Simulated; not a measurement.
**CdTe: energy along a strain**

CdTe, P6_3mc, a = 4.677 Å, c = 7.665 Å. This isn't the usual stable structure of the compound. The program: PBE, PAW, 420 eV, Γ-centred 6×6×4 mesh on 4 atoms, Gaussian smearing 0.05 eV; no spin polarisation. Cell vectors (Å): 4.677 0.000 0.000; -2.338 4.050 0.000; 0.000 0.000 7.665. The cell is strained by x per cent times the pattern (0 1 0 0 0 0) in the order xx yy zz yz xz xy (engineering shears), with fractional coordinates held. y is the free energy over the start, V0 = 36.299 Å³/atom.

```tsv
x (%)	y (meV/atom)
-6.00	?
-4.50	18.17
-3.00	7.64
-1.50	1.78
0.00	0.00
1.50	1.77
3.00	6.61
4.50	14.12
5.25	18.75
6.00	23.90
```

**Question.** Fit y = c1 x + c2 x² + c3 x³ to the other rows, get the stiffness along the pattern, and predict the missing energy.

**Answer.** Least squares on the rows shown. y = 0.029791 x + 0.79724 x² − 0.023239 x³. The clamped-ion stiffness p·C·p = 2 × 7.972 eV × 160.2 / 36.299 Å³ = 70 GPa, which is C22 in these axes; c1 is there for the stress left in the start, which by itself gives a slope of 0.05 meV/atom per %. At x = -6.00 the fit asked for gives 33.54 meV/atom. The run gave 34.04 meV/atom, so the fit is 0.50 meV/atom too low, 1.5 % of the span of the series, against an rms of 0.04 meV/atom on the fitted rows. The row lies outside the fitted range. With a term in x⁴ added, a fit to the same known rows predicts 34.00 meV/atom, so most of the miss is curvature that the known rows already hold.

Cost: 10 runs of about 2.9 core-minutes in all, on Intel Xeon Platinum 8259CL (Skylake/Cascade Lake) (shared hosts).